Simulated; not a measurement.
The cell is COD entry 9012340, as deposited and not checked against the literature; nothing was relaxed.

Input and log of a run on FeAs2: DFT, PBE, all-electron PAW with datasets made for the crystal, scalar-relativistic.

```yaml
crystal:
  lattice:
    - [5.3001, 0.0, 0.0]
    - [0.0, 5.9838, 0.0]
    - [0.0, 0.0, 2.8821]
  atoms:
    - { symbol: Fe, position: [0.0, 0.0, 0.0], spin: 3.0 }
    - { symbol: Fe, position: [0.5, 0.5, 0.5], spin: 3.0 }
    - { symbol: As, position: [0.176, 0.3625, 0.0] }
    - { symbol: As, position: [0.824, 0.6375, 0.0] }
    - { symbol: As, position: [0.676, 0.1375, 0.5] }
    - { symbol: As, position: [0.324, 0.8625, 0.5] }
magnetization:
  spin_polarized: true
kpoints:
  mp_grid: { grid: [6, 5, 11] }
  band_path:
    path:
      - [0.0, 0.0, 0.0]
      - [0.5, 0.0, 0.0]
      - [0.5, 0.5, 0.0]
      - [0.0, 0.5, 0.0]
      - [0.0, 0.0, 0.0]
      - [0.0, 0.0, 0.5]
      - [0.5, 0.0, 0.5]
      - [0.5, 0.5, 0.5]
      - [0.0, 0.5, 0.5]
    npoints: 8
scf:
  occupations: { method: fermi_dirac, width: 0.03 }
hamiltonian:
  xc: pbe
  pseudopotentials: { kind: all_electron, datasets: crystal }
output:
  forces: true
  stress: true
  eigenvalues: true
  efg: { contact_densities: true }
```

The log:

```
hamiltonian.pseudopotentials.datasets: crystal makes datasets for this crystal and solves the spheres of its atoms anew in each pass: cutoff 340.0 eV, the density's 1360.0 eV; for an error of 0.50 meV an atom under PBE, 3.0 meV for the cell; an energy difference from a run of another recipe may be off by several times the error for the cell, under r2SCAN by more, where some 0.1 meV an atom stays at smaller errors; Fe in spheres of 1.185 Å, 16 of its electrons in bands; As in spheres of 1.175 Å, 15 of its electrons in bands
Engine: dft
Pseudopotentials: kind: all_electron
Pseudopotential: Fe, paw, valence charge 16, recommended cutoff 340 eV (normal), Koelling and Harmon's equation, gaussian nucleus
Pseudopotential: As, paw, valence charge 15, recommended cutoff 340 eV (normal), Koelling and Harmon's equation, gaussian nucleus
Functional definition: PBE
  parameter kappa = 0.804
  parameter beta = 0.06672455060314922
  exchange = pbe_x(kappa = kappa, mu = beta*pi^2/3)
  correlation = pbe_c(beta = beta)
a search for the magnetic state begins, with frozen cores and fixed partial waves. It gives no result and prints no iterations
the search for the magnetic state of this step took 13 SCF iterations with frozen cores. It stayed in its first state, in which the spheres begin
Crystal: 6 atoms, lattice volume = 91.405 Å³
Basis set: ecut = 340 eV, 1299 PW (Γ), exchange–correlation on 64×72×36 points (8 copies of the dense FFT grid, shifted against one another)
Bands: 59, of which v1, the nominal top of the filled ones, is band 46 counted from 1 (45 counted from 0)
Symmetry: 8 space group operations
Space group: Pnnm (ITA 58), of the structure as read, at distance tolerance 4.5e-5 Å
Magnetic group: BNS 58.393 (UNI 491), of the structure as read, at distance tolerance 4.5e-5 Å
k-points: 72 of 330
Non-local potential: Fe, projectors of the file, l = 0: 2, l = 1: 2, l = 2: 2
Non-local potential: As, projectors of the file, l = 0: 1, l = 1: 1, l = 2: 2
PAW form: soft (Blöchl's): semilocal exchange-correlation on the pseudo side does not see the compensation charge
PAW one-centre angular grid: Fe, 590 points (default); XC on its mesh's 1887 points in the sphere
PAW one-centre angular grid: As, 590 points (default); XC on its mesh's 1857 points in the sphere
Initial density: read from a saved state, or passed on in memory by an earlier SCF of this step, an earlier step, the calling program or the single point that the run made first
Starting moments: Σ|m| = 6 μB on 2 of 6 sites; this step starts from the density that it was given
Initial wavefunctions: pseudopotential atomic-orbital guess
Functional: x = pbe(κ = 0.804, μ = 0.2195149727645171), c = pbe(β = 0.06672455060314922)
iter 1 solved again at ethr=3.10e-5 eV; its pass at ethr=1.00e-1 eV (dr2=2.85e-2 eV) is discarded
SCF iter   1: F=—  HF=-315365.564038 eV  |F-HF|=—  |Δ(HF+E_count)|=         —  Δρ=5.55e-3 (↑5.55e-3 ↓5.55e-3)  dr2=3.38e-2  dr2_m=2.49e-12  M=0.000 μB ∫|m|=0.000 μB  β_m=0.30  ethr=3.10e-5  ⟨swp⟩=5.1  Hψ=52374  notcnv=0
preconditioner: auto → Resta (q_TF=auto, 2.731 Å⁻¹)  ε∞=7.4  [insulator: Δε(μ)=0.283 eV  Ē_g=9.235 eV  σ=0.030 eV  W_gap=0.98  n_scr=38 (ndim 8)  ℏωp=23.3 eV  f_vac=0.000  D(μ)=0.02/eV (n_scr^D=0)  ε∞_Penn≈7.4]
spin=Collinear: Resta preconditioning applied to the charge; magnetization (m = ρ↑ − ρ↓) channel mixes plain (no charge-response kernel on spin).
SCF iter   2: F=—  HF=-315365.532272 eV  |F-HF|=—  |Δ(HF+E_count)|=   3.18e-2  Δρ=1.16e-2 (↑1.16e-2 ↓1.16e-2)  dr2=3.97e-1  dr2_m=1.87e-12  M=0.000 μB ∫|m|=0.000 μB  β_m=0.35  ethr=3.10e-5  ⟨swp⟩=4.0  Hψ=21980  notcnv=0
SCF iter   3: F=—  HF=-315365.513462 eV  |F-HF|=—  |Δ(HF+E_count)|=   1.88e-2  Δρ=3.81e-3 (↑3.81e-3 ↓3.81e-3)  dr2=6.22e-2  dr2_m=1.24e-12  M=0.000 μB ∫|m|=0.000 μB  β_m=0.29  ethr=3.10e-5  ⟨swp⟩=4.0  Hψ=22110  notcnv=0
iter 4 solved again at ethr=1.61e-6 eV; its pass at ethr=3.10e-5 eV (dr2=1.48e-3 eV) is discarded
SCF iter   4: F=—  HF=-315365.486213 eV  |F-HF|=—  |Δ(HF+E_count)|=   2.72e-2  Δρ=1.12e-3 (↑1.12e-3 ↓1.12e-3)  dr2=1.43e-3  dr2_m=5.60e-13  M=0.000 μB ∫|m|=0.000 μB  β_m=0.34  ethr=1.61e-6  ⟨swp⟩=2.2  Hψ=36370  notcnv=0  defer=16
SCF iter   5: F=—  HF=-315365.485535 eV  |F-HF|=—  |Δ(HF+E_count)|=   6.78e-4  Δρ=6.97e-4 (↑6.97e-4 ↓6.97e-4)  dr2=1.70e-3  dr2_m=3.21e-13  M=0.000 μB ∫|m|=0.000 μB  β_m=0.59  ethr=1.55e-6  ⟨swp⟩=2.4  Hψ=15256  notcnv=0  defer=14
SCF iter   6: F=—  HF=-315365.487382 eV  |F-HF|=—  |Δ(HF+E_count)|=   1.85e-3  Δρ=1.01e-3 (↑1.01e-3 ↓1.01e-3)  dr2=4.40e-3  dr2_m=7.53e-14  M=0.000 μB ∫|m|=0.000 μB  β_m=0.67  ethr=1.55e-6  ⟨swp⟩=3.1  Hψ=17806  notcnv=0  defer=4
SCF iter   7: F=—  HF=-315365.486953 eV  |F-HF|=—  |Δ(HF+E_count)|=   4.29e-4  Δρ=3.10e-4 (↑3.10e-4 ↓3.10e-4)  dr2=3.90e-4  dr2_m=9.08e-15  M=0.000 μB ∫|m|=0.000 μB  β_m=0.83  ethr=1.55e-6  ⟨swp⟩=3.1  Hψ=16506  notcnv=0  defer=4
SCF iter   8: F=—  HF=-315365.486997 eV  |F-HF|=—  |Δ(HF+E_count)|=   4.44e-5  Δρ=1.32e-4 (↑1.32e-4 ↓1.32e-4)  dr2=7.20e-5  dr2_m=3.42e-15  M=0.000 μB ∫|m|=0.000 μB  β_m=0.83  ethr=4.24e-7  ⟨swp⟩=2.1  Hψ=17612  notcnv=0  defer=10
SCF iter   9: F=—  HF=-315365.486996 eV  |F-HF|=—  |Δ(HF+E_count)|=   8.41e-7  Δρ=4.26e-5 (↑4.26e-5 ↓4.26e-5)  dr2=7.63e-6  dr2_m=1.05e-15  M=0.000 μB ∫|m|=0.000 μB  β_m=0.89  ethr=7.83e-8  ⟨swp⟩=2.1  Hψ=15172  notcnv=0  defer=10
SCF iter  10: F=—  HF=-315365.486996 eV  |F-HF|=—  |Δ(HF+E_count)|=   7.28e-7  Δρ=6.55e-6 (↑6.55e-6 ↓6.55e-6)  dr2=1.67e-7  dr2_m=1.68e-16  M=0.000 μB ∫|m|=0.000 μB  β_m=0.80  ethr=8.29e-9  ⟨swp⟩=2.3  Hψ=15220  notcnv=0  defer=10
SCF iter  11: F=-315365.486996 eV  HF=-315365.486996 eV  |F-HF|=2.33e-10  |Δ(HF+E_count)|=   6.17e-9  Δρ=7.36e-7 (↑7.36e-7 ↓7.36e-7)  dr2=1.38e-9  dr2_m=4.55e-17  M=-0.000 μB ∫|m|=0.000 μB  ethr=1.81e-10  ⟨swp⟩=3.1  Hψ=16914  notcnv=0  defer=6
WARN: the starting moments were not kept: the SCF closed with an absolute magnetisation of 1.5e-8 μB, where they sum to 6 μB in size (2 sites). That is at most 0.1 of that sum. Measured as dr2_m measures the in/out step, that magnetisation stands 5.0e-17 eV from none, at or under the dr2_threshold of 1.0e-7 eV: it is no larger than a step whose dr2_m would equal this threshold. The system may hold no moment; this SCF shows only that its start led to no more than that. This SCF took its magnetisation from a saved state (the deck's checkpoint.read, a session's seed or a resume), or from the single point or search that the run made first, and not from the starting moments. Where the run's atoms have moved since that state, how it is taken is a key of its own (checkpoint.density_extrapolation: follow_atoms, where typed, takes the whole of its magnetisation to them with its atoms, but for some exceptions; the density_extrapolation keyword of a session's seed is the same key). To be rid of a resumed run's state, run its deck in a fresh run directory. To be rid of the state of a single point that the run made first, give starting moments in the input or, where a deck that gives them still makes one, type scf.lower_state_search: off. To try another start, run it without that state. A second SCF, from the converged charge density, with the starting moments and any scf.initial_density.shell_occupations laid on it anew, would have followed, and was not run: the deck does not ask for one (magnetization.retry_lost_moments is false, the default). To let it run, set magnetization.retry_lost_moments: true and run the deck again, where that key's refused combinations let it; where memory then withholds it, that run's warning says so.
SCF 1 converged in 11 iterations: F = -315365.486994 eV  dr2 = 1.38e-9
  Residual-converged pass: ⟨swp⟩=3.0  Hψ=15612  notcnv=0  max |occ|·‖R‖ = 6.6e-6 eV (tolerance 6.7e-6 eV)  dr2=1.52e-9  dr2_m=4.56e-17  dr2_onsite=2.64e-9  max |Δocc| = 5.1e-10
  greatest PAW one-centre occupation: 1.005 electrons in one spin orbital (limit 2), on the Fe atom at site 0 (counted from 0), in its partial waves of l = 1
NSCF: frozen V_eff on 65 k-points
SCF converged after 11 iterations
Magnetization: -0.0000 μB (46.0000 up, 46.0000 down)
Absolute magnetization: 0.0000 μB (∫|ρ↑−ρ↓|)
Spin contamination: -0.0371 ħ² per cell (⟨S²⟩ above its minimum at these occupations)
Per-site moments (μB) at R_I (Å): [(3.197885295532455e-9, 0.9739947681850009), (3.197885116692038e-9, 0.9739947681850011), (-7.598701655245905e-10, 0.9739947681850009), (-7.598699337698144e-10, 0.9739947681850011), (-7.598700126776119e-10, 0.9739947681850011), (-7.598699929061696e-10, 0.9739947681850013)]
Free energy (F): -315365.486994 eV
Harris-Foulkes:  -315365.486994 eV  (|F-HF|=2.33e-10)
Internal energy: -315365.486885 eV  (E = F + TS)
E sigma→0 (E₀):  -315365.486939 eV
Entropy (-TS):   -0.000109 eV (-0.018 meV/atom)
Past the cutoff: the bands carry plane waves up to 1.75 times it, of which those up to 1.5 times it add -0.000418 eV an atom, each by itself; the spheres take 0.000329 eV an atom off the energy for waves past 1.75 times it
By the cutoff:   a pressure is off by up to 0.008 GPa (1.2 times the spheres' own share and the shells' term, over an atom's volume, and 0.004 GPa: a bound that held against runs at twice the plane waves)
Past the cutoffs: a stress includes 0.0014 GPa for waves and charges beyond them, in addition to the slope of what the spheres take
In the spheres:  the bands' charges fall short by 5.0e-7 e at most (sound up to 1e-3)
Fermi energy:    15.383521 eV
--- Per-component energies (eV) ---
  The terms above E_closure are by the made datasets' own strengths, without shells solved beside the bands.
--- Forces (eV/Å), atoms counted from 1 ---
  atom   1  Fe    -0.00000000     0.00000000     0.00000000
  atom   2  Fe    -0.00000000     0.00000000    -0.00000000
  atom   3  As     0.25001141    -0.13670194    -0.00000000
  atom   4  As    -0.25001141     0.13670194     0.00000000
  atom   5  As     0.25001141     0.13670194    -0.00000000
  atom   6  As    -0.25001141    -0.13670194     0.00000000
  max |Σ_I F_I| component: 5.55e-17 eV/Å
--- Stress (GPa, compression-positive) ---
        0.240737       0.000000      -0.000000
        0.000000       0.651657      -0.000000
       -0.000000      -0.000000       0.163744
  P = ⅓ Tr σ = 0.3520 GPa (3.520 kbar)
--- PAW observables at the nuclei: V_zz in 10²¹ V/m², potentials from the cell's mean, atoms counted from 1 ---
  atom   1  Fe V_zz =    +9.567415   η = 0.9440   by run symmetry: allowed
            electrostatic potential = -3209.698096 V   contact ρ = 100633.527945 e/Å³   contact ρ_s (e/Å³): all electrons +0.000000, valence +0.000000
  atom   2  Fe V_zz =    +9.567415   η = 0.9440   by run symmetry: allowed
            electrostatic potential = -3209.698096 V   contact ρ = 100633.527945 e/Å³   contact ρ_s (e/Å³): all electrons +0.000000, valence +0.000000
  atom   3  As V_zz =   -16.869049   η = 0.5732   by run symmetry: allowed
            electrostatic potential = -4520.035277 V   contact ρ = 235574.532358 e/Å³   contact ρ_s (e/Å³): all electrons +0.000000, valence -0.000000
  atom   4  As V_zz =   -16.869049   η = 0.5732   by run symmetry: allowed
            electrostatic potential = -4520.035277 V   contact ρ = 235574.532358 e/Å³   contact ρ_s (e/Å³): all electrons +0.000000, valence -0.000000
  atom   5  As V_zz =   -16.869049   η = 0.5732   by run symmetry: allowed
            electrostatic potential = -4520.035277 V   contact ρ = 235574.532358 e/Å³   contact ρ_s (e/Å³): all electrons +0.000000, valence -0.000000
  atom   6  As V_zz =   -16.869049   η = 0.5732   by run symmetry: allowed
            electrostatic potential = -4520.035277 V   contact ρ = 235574.532358 e/Å³   contact ρ_s (e/Å³): all electrons +0.000000, valence -0.000000
--- Band table (eV; the first three rows and the last of 144) ---
  k-point 0 ↑: bands = ["-71.1379", "-71.1378", "-37.3758", "-37.3757", "-37.3170", "-37.3167", "-36.9944", "-36.9941", "-20.2962", "-20.2933", "-20.2453", "-20.2393", "-20.2379", "-20.2371", "-20.2129", "-20.2094", "-20.1695", "-20.1663", "-20.1663", "-20.1623", "-20.1617", "-20.1605", "-20.1577", "-20.1556", "-20.1304", "-20.1239", "-20.1088", "-20.1028", "0.8752", "3.3994", "4.4020", "4.8831", "9.0278", "9.9587", "11.2138", "11.7192", "12.0400", "12.5762", "13.6612", "14.0314", "14.1761", "14.1905", "14.6652", "15.0450", "15.0451", "15.1253", "16.8783", "17.7340", "19.4874", "20.0037", "20.0362", "20.2013", "21.6176"]
  k-point 1 ↑: bands = ["-71.1376", "-71.1375", "-37.3804", "-37.3803", "-37.3165", "-37.3162", "-36.9940", "-36.9937", "-20.2930", "-20.2902", "-20.2467", "-20.2408", "-20.2337", "-20.2330", "-20.2138", "-20.2105", "-20.1706", "-20.1676", "-20.1675", "-20.1632", "-20.1622", "-20.1592", "-20.1576", "-20.1545", "-20.1301", "-20.1238", "-20.1086", "-20.1028", "1.0133", "3.5164", "4.5194", "4.9915", "9.1808", "10.0806", "11.2443", "11.8446", "12.0850", "12.6326", "13.5491", "14.0214", "14.1561", "14.1616", "14.6584", "14.9243", "15.0152", "15.0557", "16.6430", "17.0555", "18.8730", "19.3974", "20.1815", "20.3648", "20.7082"]
  k-point 2 ↑: bands = ["-71.1366", "-71.1365", "-37.3927", "-37.3926", "-37.3151", "-37.3149", "-36.9929", "-36.9926", "-20.2847", "-20.2821", "-20.2502", "-20.2451", "-20.2227", "-20.2221", "-20.2163", "-20.2135", "-20.1734", "-20.1709", "-20.1709", "-20.1672", "-20.1616", "-20.1575", "-20.1555", "-20.1514", "-20.1293", "-20.1237", "-20.1078", "-20.1029", "1.4231", "3.8520", "4.8641", "5.3077", "9.6286", "10.4337", "11.3023", "12.1780", "12.1950", "12.7869", "12.8326", "13.8657", "13.9798", "14.1157", "14.6302", "14.6451", "14.8576", "14.8949", "15.7111", "16.9352", "17.1710", "18.4425", "18.8974", "20.1114", "20.2490"]
  k-point 71 ↓: bands = ["-71.1335", "-71.1335", "-37.4322", "-37.4322", "-37.3108", "-37.3108", "-36.9891", "-36.9891", "-20.2617", "-20.2617", "-20.2569", "-20.2569", "-20.2251", "-20.2251", "-20.1893", "-20.1893", "-20.1822", "-20.1822", "-20.1787", "-20.1787", "-20.1587", "-20.1587", "-20.1387", "-20.1387", "-20.1245", "-20.1245", "-20.1053", "-20.1053", "4.5518", "4.5518", "6.4741", "6.4741", "9.5114", "9.5114", "10.0869", "10.0869", "12.5330", "12.5330", "12.8530", "12.8530", "13.8005", "13.8005", "14.4542", "14.4542", "15.1124", "15.1124", "15.9013", "15.9013", "17.5350", "17.5350", "18.7510", "18.7510", "19.3262"]
```

The run behind this (6 atoms in its input) took 3 min of wall time on 2 threads (processor not recorded). The program was a development build.
